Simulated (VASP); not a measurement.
# SnPbS2 (Pmc2_1) in VASP: band structure with LDA

Aim: the band structure of SnPbS2 with LDA.

Program: VASP 6.6.1. These are calculated values, not measurements. Logs are shortened: lines on timing, memory, paths and dates and some standing lists are left out, and cuts for length are marked.

## Step 1: The structure

It takes space group Pmc2_1 (No. 26, orthorhombic). The conventional cell has a = 4.030 Å, b = 4.175 Å, c = 11.212 Å, α = 90.00°, β = 90.00°, γ = 90.00°. Sn (site symmetry m) has 3 S at 2.54 to 2.66 Å as nearest neighbours. Pb (site symmetry m) is surrounded by 5 S at 2.79 to 3.08 Å. S (site symmetry m) has 2 Sn at 2.66 Å and 1 Pb at 2.79 Å as nearest neighbours. S (site symmetry m) has 1 Sn at 2.54 Å and 2 Pb at 2.79 Å as nearest neighbours.

The cell comes from a database or a generator and needn't be the stable form of this composition.

## Step 2: Band structure, LDA

Input file INCAR:

```
SYSTEM = SnPbS2
PREC = Accurate ; ENCUT = 520
EDIFF = 1E-7 ; ISMEAR = 0
SIGMA = 0.03 ; LREAL = .FALSE.
LASPH = .TRUE. ; NELM = 80
ALGO = Normal ; ISIF = 2
LWAVE = .FALSE. ; LCHARG = .FALSE.
GGA = CA ; NBANDS = 50
ICORELEVEL = 1 ; KPAR = 4
```

Input file KPOINTS:

```
regular mesh
0
G
  8 6 4
  0 0 0
```

Input file POSCAR:

```
SnPbS2                                  
1.0
    4.0296664341      0.0000000000      0.0000000000
    0.0000000000      4.1752342891      0.0000000000
    0.0000000000      0.0000000000     11.2120978253
  Sn              Pb              S             
     2     2     4
Direct
     0.5000000000000000    0.3632302218707085    0.3757788539107850
     0.5000000000000000    0.6367697781292914    0.8757788539107848
     0.0000000000000000    0.1514285171179358    0.6132708772529838
     0.0000000000000000    0.8485714828820641    0.1132708772529837
     0.0000000000000000    0.2243230930836941    0.8608050996326368
     0.0000000000000000    0.7756769069163059    0.3608050996326370
     0.5000000000000000    0.2996622322160737    0.1501461692035847
     0.5000000000000000    0.7003377677839262    0.6501461692035847
```

Input file KPOINTS_OPT:

```
explicit points
188
Reciprocal
 0.0000000000  0.0000000000  0.0000000000 1
 0.0357142857  0.0000000000  0.0000000000 1
 0.0714285714  0.0000000000  0.0000000000 1
 0.1071428571  0.0000000000  0.0000000000 1
 0.1428571429  0.0000000000  0.0000000000 1
 0.1785714286  0.0000000000  0.0000000000 1
[... 180 lines left out ...]
 0.0000000000  0.5000000000  0.0000000000 1
 0.0000000000  0.0000000000  0.5000000000 1
```

Potentials or basis: VASP PAW LDA potentials, release 64 (Sn_d, Pb_d, S).

The run is started by

```console
> cat potpaw_LDA.64/Sn_d/POTCAR potpaw_LDA.64/Pb_d/POTCAR potpaw_LDA.64/S/POTCAR > POTCAR
> mpirun -np 4 vasp_std > vasp.out
```

OUTCAR:

```text
SYSTEM = SnPbS2
   PREC = Accurate
   ENCUT = 520
   EDIFF = 1E-7
   ISMEAR = 0
   LREAL = .FALSE.
   LASPH = .TRUE.
   NELM = 80
   ISIF = 2
   GGA = CA

 ion  position               nearest neighbor table
   1  0.500  0.363  0.376-   7 2.54   6 2.66   6 2.66   6 3.18   6 3.18   3 3.45   3 3.45
   2  0.500  0.637  0.876-   8 2.54   5 2.66   5 2.66   5 3.18   5 3.18   4 3.45   4 3.45
   3  0.000  0.151  0.613-   8 2.79   8 2.79   5 2.79   8 3.08   8 3.08   6 3.24   1 3.45   1 3.45

   4  0.000  0.849  0.113-   7 2.79   7 2.79   6 2.79   7 3.08   7 3.08   5 3.24   2 3.45   2 3.45

   5  0.000  0.224  0.861-   2 2.66   2 2.66   3 2.79   2 3.18   2 3.18   4 3.24
   6  0.000  0.776  0.361-   1 2.66   1 2.66   4 2.79   1 3.18   1 3.18   3 3.24
   7  0.500  0.300  0.150-   1 2.54   4 2.79   4 2.79   4 3.08   4 3.08
   8  0.500  0.700  0.650-   2 2.54   3 2.79   3 2.79   3 3.08   3 3.08

  LATTYP: Found a simple orthorhombic cell.
 ALAT       =     4.0296664341
 B/A-ratio  =     1.0361240458
 C/A-ratio  =     2.7823885695

  Lattice vectors:

 A1 = (   4.0296664341,   0.0000000000,   0.0000000000)
 A2 = (   0.0000000000,   4.1752342891,   0.0000000000)
 A3 = (   0.0000000000,   0.0000000000,  11.2120978253)

Analysis of symmetry for initial positions (statically):
=====================================================================
 Subroutine PRICEL returns:
 Original cell was already a primitive cell.

 Routine SETGRP: Setting up the symmetry group for a
 simple orthorhombic supercell.

 Subroutine GETGRP returns: Found  4 space group operations
 (whereof  2 operations were pure point group operations)
 out of a pool of  8 trial point group operations.

The static configuration has the point symmetry C_1h.
 The point group associated with its full space group is C_2v.

Analysis of symmetry for dynamics (positions and initial velocities):
=====================================================================
 Subroutine PRICEL returns:
 Original cell was already a primitive cell.

 Routine SETGRP: Setting up the symmetry group for a
 simple orthorhombic supercell.

 Subroutine GETGRP returns: Found  4 space group operations
 (whereof  2 operations were pure point group operations)
 out of a pool of  8 trial point group operations.

The dynamic configuration has the point symmetry C_1h.
 The point group associated with its full space group is C_2v.

 Subroutine INISYM returns: Found  4 space group operations
 (whereof  2 operations are pure point group operations),
 and found     1 'primitive' translations

----------------------------------------------------------------------------------------

                                     Primitive cell

  volume of cell :     188.6413

  direct lattice vectors                    reciprocal lattice vectors
     4.029666434  0.000000000  0.000000000     0.248159498  0.000000000  0.000000000
     0.000000000  4.175234289  0.000000000     0.000000000  0.239507518  0.000000000
     0.000000000  0.000000000 11.212097825     0.000000000  0.000000000  0.089189375

  length of vectors
     4.029666434  4.175234289 11.212097825     0.248159498  0.239507518  0.089189375

  position of ions in fractional coordinates (direct lattice)
     0.500000000  0.363230222  0.375778854
     0.500000000  0.636769778  0.875778854
     0.000000000  0.151428517  0.613270877
     0.000000000  0.848571483  0.113270877
     0.000000000  0.224323093  0.860805100
     0.000000000  0.775676907  0.360805100
     0.500000000  0.299662232  0.150146169
     0.500000000  0.700337768  0.650146169

  ion indices of the primitive-cell ions
   primitive index   ion index
                 1           1
                 2           2
                 3           3
                 4           4
                 5           5
                 6           6
                 7           7
                 8           8

----------------------------------------------------------------------------------------

 KPOINTS: regular mesh

Automatic generation of k-mesh.
 Grid dimensions read from file:
 generate k-points for:    8    6    4

 Generating k-lattice:

  Cartesian coordinates                     Fractional coordinates (reciprocal lattice)
     0.031019937  0.000000000  0.000000000     0.125000000  0.000000000  0.000000000
     0.000000000  0.039917920  0.000000000     0.000000000  0.166666667  0.000000000
     0.000000000  0.000000000  0.022297344     0.000000000  0.000000000  0.250000000

  Length of vectors
     0.031019937  0.039917920  0.022297344

  Shift w.r.t. Gamma in fractional coordinates (k-lattice)
     0.000000000  0.000000000  0.000000000

 Subroutine IBZKPT returns following result:
 ===========================================

 Found     60 irreducible k-points:

 Following reciprocal coordinates:
            Coordinates               Weight
  0.000000  0.000000  0.000000      1.000000
  0.125000  0.000000  0.000000      2.000000
  0.250000  0.000000  0.000000      2.000000
  0.375000  0.000000  0.000000      2.000000
  0.500000  0.000000  0.000000      1.000000
  0.000000  0.166667  0.000000      2.000000
[... 16 lines left out ...]
  0.250000  0.000000  0.250000      4.000000
  0.375000  0.000000  0.250000      4.000000
 [... further k-points ...]
   k-points           NKPTS =     60   k-points in BZ     NKDIM =     60   number of bands    NBANDS=     50
   number of dos      NEDOS =    301   number of ions     NIONS =      8
   total plane-waves  NPLWV =  80640
   dimension x,y,z NGX =    30 NGY =   32 NGZ =   84
   dimension x,y,z NGXF=    60 NGYF=   64 NGZF=  168
   ions per type =               2   2   4
   NGX,Y,Z   is equivalent  to a cutoff of  12.38, 12.74, 12.45 a.u.
   NGXF,Y,Z  is equivalent  to a cutoff of  24.75, 25.48, 24.91 a.u.
 SYSTEM =  SnPbS2
   PREC   = accura    normal or accurate (medium, high low for compatibility)
   ISTART =      0    job   : 0-new  1-cont  2-samecut
   ICHARG =      2    charge: 1-file 2-atom 10-const
   ISPIN  =      1    spin polarized calculation?
   LNONCOLLINEAR =      F non collinear calculations
   LSORBIT =      F    spin-orbit coupling
   LASPH  =      T    aspherical Exc in radial PAW
   ENCUT  =  520.0 eV  38.22 Ry    6.18 a.u.   7.49  7.76 20.85*2*pi/ulx,y,z
   NELM   =     80;   NELMIN=  2; NELMDL= -5     # of ELM steps
   EDIFF  = 0.1E-06   stopping-criterion for ELM
   LREAL  =      F    real-space projection
   EDIFFG = 0.1E-05   stopping-criterion for IOM
   NSW    =      0    number of steps for IOM
   IBRION =     -1    ionic relax: 0-MD 1-quasi-New 2-CG
   NFREE  =      0    steps in history (QN), initial steepest desc. (CG)
   ISIF   =      2    stress and relaxation
   ISYM   =      2    0-nonsym 1-usesym 2-fastsym
   POTIM  = 0.5000    time-step for ionic-motion
   TEBEG  =    0.0;   TEEND  =   0.0 temperature during run
   PSTRESS=    0.0 pullay stress
   NELECT =      80.0000    total number of electrons
   NUPDOWN=      -1.0000    fix difference up-down
   EMIN   =  10.00;   EMAX   =-10.00  energy-range for DOS
   EFERMI =   0.00;   METHOD = LEGACY
   ISMEAR =     0;   SIGMA  =   0.03  broadening in eV -4-tet -1-fermi 0-gaus
   EFERMI_NEDOS =   21; number of points for ismear=-14 and -15
   IALGO  =     38    algorithm
   IMIX   =      4    mixing-type and parameters
     AMIX     =   0.40;   BMIX     =  1.00
     AMIX_MAG =   1.60;   BMIX_MAG =  1.00
  volume/ion in A,a.u.               =      23.58       159.13
  Fermi-wavevector in a.u.,A,eV,Ry     =   1.229964  2.324296 20.583064  1.512812
  Thomas-Fermi vector in A             =   2.364831
   LORBIT       =      0    0 simple, 1 ext, 2 COOP (PROOUT), +10 PAW based schemes
   GGA     = CA    functional components
   LHFCALC =     F    Hartree Fock is set to
   AEXX    =    0.0000 exact exchange contribution
   IVDW    =     0    specifies the selected vdW correction
   LEPSILON=     F    determine dielectric tensor
   LRPA    =     F    only Hartree local field effects (RPA)
 non-spin polarized calculation
 Gauss-broadening in eV      SIGMA  =   0.03
  energy-cutoff  :      520.00
  volume of cell :      188.64
 maximum number of plane-waves:      5112
 NGX is ok and might be reduce to    30
   NGX = 15   NGY = 15   NGZ = 41

 number of electron      80.0000029 magnetization

 Free energy of the ion-electron system (eV)
  ---------------------------------------------------
  ext. energy  EPLUGINS =         0.00000000
  ---------------------------------------------------
  free energy    TOTEN  =       -40.18646247 eV

  energy without entropy =      -40.18646247  energy(sigma->0) =      -40.18646247

 the core state eigenenergies are
   1-  1s -28829.3044  2s  -4348.2536  2p  -3908.6458  3s   -829.8279  3p   -685.5803
       3d   -462.0352  4s   -121.9174  4p    -78.1117
   2-  1s -28829.3044  2s  -4348.2536  2p  -3908.6458  3s   -829.8279  3p   -685.5803
       3d   -462.0352  4s   -121.9174  4p    -78.1117
   3-  1s -87444.3956  2s -15645.4890  2p -13439.0343  3s  -3749.5298  3p  -3115.8446
       3d  -2468.0698  4s   -839.5740  4p   -631.4981  4d   -390.1813  4f   -122.5718
       5s   -132.5221  5p    -74.5551
   4-  1s -87444.3956  2s -15645.4890  2p -13439.0343  3s  -3749.5298  3p  -3115.8446
       3d  -2468.0698  4s   -839.5740  4p   -631.4981  4d   -390.1813  4f   -122.5718
       5s   -132.5221  5p    -74.5551
   5-  1s  -2380.0674  2s   -197.6629  2p   -143.5397
   6-  1s  -2380.0674  2s   -197.6629  2p   -143.5397
   7-  1s  -2380.0047  2s   -197.6322  2p   -143.5057
   8-  1s  -2380.0047  2s   -197.6322  2p   -143.5057

 E-fermi :   6.5405     XC(G=0): -10.4061

 val. band max:        6.3648737875   @ k =   0.0000   0.5000   0.2500
 cond. band min:       7.1311600348   @ k =   0.3750   0.0000   0.0000
 fundamental gap:      0.7662862474
 Fermi energy:         6.5404562321

 k-point     1 :       0.0000    0.0000    0.0000
  band No.  band energies     occupation
      1     -14.7511      2.00000
      2     -14.7493      2.00000
      3     -14.7349      2.00000
      4     -14.7348      2.00000
      5     -14.7287      2.00000
      6     -14.7274      2.00000
[... 42 lines left out ...]
     49      11.4302      0.00000
     50      11.7890      0.00000
[... 1217 lines left out ...]
     49       9.9656      0.00000
     50      10.5339      0.00000

 [... further k-points ...]

------------------------ aborting loop because EDIFF is reached ----------------------------------------

  FORCE on cell =-STRESS in cart. coord.  units (eV):
  Direction    XX          YY          ZZ          XY          YZ          ZX
  --------------------------------------------------------------------------------------
  -------------------------------------------------------------------------------------
  Total       -0.0421874     -0.0565360     -0.0497582      0.0000000      0.0000000      0.0000000
  in kB       -0.3583082     -0.4801739     -0.4226084      0.0000000      0.0000000      0.0000000
  external PRESSURE =      -0.4203635 kB  Pullay stress =       0.0000000 kB

 VOLUME and BASIS-vectors are now :
 -----------------------------------------------------------------------------
  energy-cutoff  :      520.00
  volume of cell :      188.64
      direct lattice vectors                 reciprocal lattice vectors
     4.029666434  0.000000000  0.000000000     0.248159498  0.000000000  0.000000000
     0.000000000  4.175234289  0.000000000     0.000000000  0.239507518  0.000000000
     0.000000000  0.000000000 11.212097825     0.000000000  0.000000000  0.089189375

 POSITION                                       TOTAL-FORCE (eV/Angst)
 -----------------------------------------------------------------------------------
      2.01483      1.51657      4.21327         0.000000      0.003891      0.002029
      2.01483      2.65866      9.81932         0.000000     -0.003891      0.002029
      0.00000      0.63225      6.87605         0.000000      0.002797     -0.001776
      0.00000      3.54298      1.27000         0.000000     -0.002797     -0.001776
      0.00000      0.93660      9.65143         0.000000     -0.004201     -0.001628
      0.00000      3.23863      4.04538         0.000000      0.004201     -0.001628
      2.01483      1.25116      1.68345         0.000000      0.001026      0.001376
      2.01483      2.92407      7.28950         0.000000     -0.001026      0.001376
 -----------------------------------------------------------------------------------
    total drift:                                0.000000     -0.000000     -0.000699

  FREE ENERGIE OF THE ION-ELECTRON SYSTEM (eV)
  ---------------------------------------------------
  free  energy   TOTEN  =       -40.1864624747 eV

  energy  without entropy=      -40.1864624747  energy(sigma->0) =      -40.18646247
```

Wall time 7.5 min (4 MPI ranks of Intel Xeon Platinum 8488C (Sapphire Rapids), shared host); peak memory 0.79 GiB.

Results:

```
Free energy             : -40.1865 eV
Pressure                : 0.0 GPa
Largest force           : 0.005 eV/Å
Band gap on the k mesh  : 0.77 eV, indirect (least direct gap 1.04 eV)
Band gap along the path : 0.66 eV, indirect (least direct gap 0.76 eV)
```

Forces on the atoms (eV/Å):
```
Sn   0.000  0.004  0.002
Sn   0.000 -0.004  0.002
Pb   0.000  0.003 -0.002
Pb   0.000 -0.003 -0.002
S    0.000 -0.004 -0.002
S    0.000  0.004 -0.002
S    0.000  0.001  0.001
S    0.000 -0.001  0.001
```

Levels at the corners of the path, in eV from the valence-band top:
| point | band 37 | band 38 | band 39 | band 40 | band 41 | band 42 | band 43 | band 44 |
| --- | --- | --- | --- | --- | --- | --- | --- | --- |
| Γ | -1.93 | -1.63 | -0.88 | -0.79 | 0.76 | 2.96 | 3.14 | 3.82 |
| X | -1.26 | -0.89 | -0.81 | -0.45 | 1.15 | 1.17 | 1.38 | 1.67 |
| X | -1.26 | -0.89 | -0.81 | -0.45 | 1.15 | 1.17 | 1.38 | 1.67 |
| S | -2.62 | -2.60 | -1.75 | -1.42 | 2.77 | 2.81 | 2.96 | 3.29 |
| S | -2.62 | -2.60 | -1.75 | -1.42 | 2.77 | 2.81 | 2.96 | 3.29 |
| Y | -1.17 | -0.90 | -0.44 | -0.02 | 1.32 | 1.37 | 1.64 | 1.75 |
| Y | -1.17 | -0.90 | -0.44 | -0.02 | 1.32 | 1.37 | 1.64 | 1.75 |
| Γ | -1.93 | -1.63 | -0.88 | -0.79 | 0.76 | 2.96 | 3.14 | 3.82 |
| Γ | -1.93 | -1.63 | -0.88 | -0.79 | 0.76 | 2.96 | 3.14 | 3.82 |
| Z | -2.18 | -2.18 | -0.79 | -0.79 | 2.65 | 2.65 | 3.14 | 3.14 |
| Z | -2.18 | -2.18 | -0.79 | -0.79 | 2.65 | 2.65 | 3.14 | 3.14 |
| U | -1.08 | -1.08 | -0.71 | -0.71 | 1.43 | 1.43 | 1.61 | 1.61 |
| U | -1.08 | -1.08 | -0.71 | -0.71 | 1.43 | 1.43 | 1.61 | 1.61 |
| R | -1.88 | -1.88 | -1.79 | -1.79 | 2.55 | 2.55 | 2.81 | 2.81 |
| R | -1.88 | -1.88 | -1.79 | -1.79 | 2.55 | 2.55 | 2.81 | 2.81 |
| T | -0.85 | -0.85 | -0.08 | -0.08 | 1.24 | 1.24 | 1.79 | 1.79 |
| T | -0.85 | -0.85 | -0.08 | -0.08 | 1.24 | 1.24 | 1.79 | 1.79 |
| Z | -2.18 | -2.18 | -0.79 | -0.79 | 2.65 | 2.65 | 3.14 | 3.14 |
| Y | -1.17 | -0.90 | -0.44 | -0.02 | 1.32 | 1.37 | 1.64 | 1.75 |
| T | -0.85 | -0.85 | -0.08 | -0.08 | 1.24 | 1.24 | 1.79 | 1.79 |
| U | -1.08 | -1.08 | -0.71 | -0.71 | 1.43 | 1.43 | 1.61 | 1.61 |
| X | -1.26 | -0.89 | -0.81 | -0.45 | 1.15 | 1.17 | 1.38 | 1.67 |
| S | -2.62 | -2.60 | -1.75 | -1.42 | 2.77 | 2.81 | 2.96 | 3.29 |
| R | -1.88 | -1.88 | -1.79 | -1.79 | 2.55 | 2.55 | 2.81 | 2.81 |

Core levels (eV, on the scale of the bands):
| atom | levels |
| --- | --- |
| 1 Sn | 1s -28829.3, 2s -4348.3, 2p -3908.6, 3s -829.8, 3p -685.6, 3d -462.0, 4s -121.9, 4p -78.1 |
| 2 Sn | 1s -28829.3, 2s -4348.3, 2p -3908.6, 3s -829.8, 3p -685.6, 3d -462.0, 4s -121.9, 4p -78.1 |
| 3 Pb | 1s -87444.4, 2s -15645.5, 2p -13439.0, 3s -3749.5, 3p -3115.8, 3d -2468.1, 4s -839.6, 4p -631.5, 4d -390.2, 4f -122.6, 5s -132.5, 5p -74.6 |
| 4 Pb | 1s -87444.4, 2s -15645.5, 2p -13439.0, 3s -3749.5, 3p -3115.8, 3d -2468.1, 4s -839.6, 4p -631.5, 4d -390.2, 4f -122.6, 5s -132.5, 5p -74.6 |
| 5 S | 1s -2380.1, 2s -197.7, 2p -143.5 |
| 6 S | 1s -2380.1, 2s -197.7, 2p -143.5 |

Caveat: spin-orbit coupling is left out, which as a rule narrows the gap of such compounds by several tenths of an eV; the mesh misses the band edges, which the band path finds closer together.
